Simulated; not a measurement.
Relaxation of CaZn2Sb2

Theory: DFT PBEsol, scalar-relativistic, plane waves, PAW. (420 eV cutoff, 12×12×6 k-mesh, Gaussian smearing of 0.10 eV, no spin polarisation)

What was changed: biaxial strain in the a-b plane, c and atoms relaxed: +3.0 %.

Command:

```bash
dft run input.yaml --threads 1 --pin off --max-ram 2560MiB --backend cpu --events-out ev --progress --plain --runs-dir out
```

Input:

```yaml
crystal:
  lattice:
    - [4.5432898378, 0.0, 0.0]
    - [-2.2716449189, 3.9346044163, 0.0]
    - [0.0, 0.0, 7.2108501883]
  atoms:
    - { symbol: Ca, position: [0.0, 0.0, 0.0] }
    - { symbol: Zn, position: [0.3333333333, 0.6666666667, 0.6376542311] }
    - { symbol: Zn, position: [0.6666666667, 0.3333333333, 0.3623457689] }
    - { symbol: Sb, position: [0.3333333333, 0.6666666667, 0.2567495693] }
    - { symbol: Sb, position: [0.6666666667, 0.3333333333, 0.7432504307] }
basis:
  ecutwfc: 420
kpoints:
  mp_grid: { grid: [12, 12, 6] }
hamiltonian:
  xc: pbesol
scf:
  occupations: { method: gaussian, width: 0.1 }
output:
  forces: true
  stress: true
  eigenvalues: true
relax:
  adjacent_minimum: "off"
  f_tol: 0.008
  max_steps: 40
  cell: { stress_tol: 0.015, fix: [a, b, gamma] }
```

F is the free energy. Steps run on the plane waves of an earlier cell, but the last one, and at times one on the way, on a freshly chosen basis, so a repeated geometry can differ a little in energy. The held parts of the cell keep their stress, so P needn't end at zero.

Steps:

```tsv
step	F − F(1) (eV)	largest force component (eV/Å)	V (Å³/atom)	P (GPa)
1	0.0000	0.029	25.780	-2.09
2	-0.0009	0.013	25.695	-1.96
3	-0.0010	0.002	25.673	-1.92
4	-0.0009	0.002	25.673	-1.92
```

Relaxed structure:

```
CELL_PARAMETERS angstrom
4.54329 0.00000 0.00000
-2.27164 3.93460 0.00000
0.00000 0.00000 7.18076
ATOMIC_POSITIONS crystal
Ca 0.00000 0.00000 0.00000
Zn 0.33333 0.66667 0.64014
Zn 0.66667 0.33333 0.35986
Sb 0.33333 0.66667 0.25699
Sb 0.66667 0.33333 0.74301
```

It takes space group P-3m1 (No. 164, trigonal). Conventional cell: a = 4.543 Å, b = 4.543 Å, c = 7.181 Å, α = 90.00°, β = 90.00°, γ = 120.00°. Ca (site symmetry -3m) is surrounded by 6 Sb at 3.21 Å and 6 Zn at 3.68 Å. Zn (site symmetry 3m) is surrounded by 4 Sb at 2.73 to 2.75 Å. Around Sb (site symmetry 3m) lie 4 Zn at 2.73 to 2.75 Å.

The run converged. It took 88 s on 1 thread of Oxide Virtual Turin-like Processor (Zen 5), with other jobs on the host, peak memory 0.7 GiB.